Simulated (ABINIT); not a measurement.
The system is HfRu.

```
Hf Ru
1.0
     3.23300    0.00000    0.00000
     0.00000    3.23300    0.00000
     0.00000    0.00000    3.23300
Hf Ru
1 1
Direct
  0.00000 0.00000 0.00000
  0.50000 0.50000 0.50000
```

- Program: ABINIT 10.8.3 (patched build)
- Task: single point
- Functional: PBE
- Potentials or basis: JTH PAW PBE v2.0
- Cutoff: 517 eV
- k mesh: 8 × 8 × 8
- Occupations: fermi-dirac, width 0.05 eV
- Spin: no spin polarisation

On this cell: pressure 2.1 GPa; largest force zero by symmetry; band gap on the k mesh none (metal or under the smearing width).

The same run follows on a disturbed copy (atoms moved at random, drawn with an rms of 0.05 Å):

```
Hf Ru
1.0
     3.23300    0.00000    0.00000
     0.00000    3.23300    0.00000
     0.00000    0.00000    3.23300
Hf Ru
1 1
Direct
  0.99472 0.98927 0.01370
  0.49172 0.50262 0.49955
```

Problem. What does the disturbed cell give?

Solution. The energy (extrapolated to zero smearing) moves by +6.7 meV/atom; pressure 2.3 GPa; largest force 0.421 eV/Å; band gap on the k mesh none (metal or under the smearing width).

Forces in eV/Å, atoms in the order of the input:
```
Hf  -0.061  0.285 -0.303
Ru   0.061 -0.285  0.303
```

Stress tensor (GPa, compression positive):
```
 2.38 -0.03  0.03
-0.03  2.30 -0.12
 0.03 -0.12  2.29
```

Of two timed runs behind this (PBE single point; inputs of 2 atoms), the shorter took 24 s of wall time and the longer 1.8 min, on one thread of Arm Neoverse V2. Launch command: `abinit run.abi > log 2>&1`. The hosts were shared, so the times are rough.
